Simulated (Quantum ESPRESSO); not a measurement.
**MoPt under changes of volume**

One of the cells (15.605 Å³/atom); the others are scaled copies at fixed shape and fractional positions:

```xyz
2
Lattice="2.8215 0.0000 0.0000 -1.4107 2.4435 0.0000 0.0000 0.0000 4.5271" Properties=species:S:1:pos:R:3 pbc="T T T"
Pt    0.0000    1.6290    2.2635
Mo    1.4107    0.8145    0.0000
```

The cell comes from a database or a generator and needn't be the stable form of this composition.

- Program: Quantum ESPRESSO 7.5
- Functional: r2SCAN
- Potentials or basis: SG15 PBE 1.2
- Cutoff: 952 eV
- Density cutoff: 3810 eV
- k mesh: 7 × 7 × 4
- Occupations: fermi-dirac, width 0.05 eV
- Spin: no spin polarisation

```tsv
volume (Å³/atom)	energy over the lowest point (meV/atom)	pressure (GPa)
14.669	?	?
14.981	3.03	4.7
15.293	0.00	-1.5
15.605	8.31	-7.0
15.917	26.69	-11.9
16.230	53.97	-16.2
16.542	89.17	-20.0
```

Q: What does the run at 14.669 Å³/atom give?

A: Energy over the lowest point 18.82 meV/atom; pressure 11.6 GPa.

Worked out: A Birch-Murnaghan fit of order 3 (a polynomial in V^(-2/3)) to the other rows has its minimum at 15.21 Å³/atom with B0 = V·E''(V) = 292 GPa and B' = 4.9 at fixed shape and positions, which overstates the stiffness. It gives 18.81 meV/atom at 14.669 Å³/atom, against the run's 18.82, and -dE/dV = 11.7 GPa, against 11.6.

Energies are extrapolated to zero smearing.

Caveats: all runs use coarse meshes; the potentials were made for another functional, which shifts forces and pressure.

Timing: 7 timed runs behind this (r2SCAN single point; inputs of 2 atoms) took 53 to 60 s of wall time each (median 57 s), on 2 MPI ranks of AMD EPYC 9R45 (Zen 5). Launch command: `OMP_NUM_THREADS=1 mpirun -n 2 pw.x -nk 2 -in pw.in > pw.out`. The hosts were shared with other jobs.
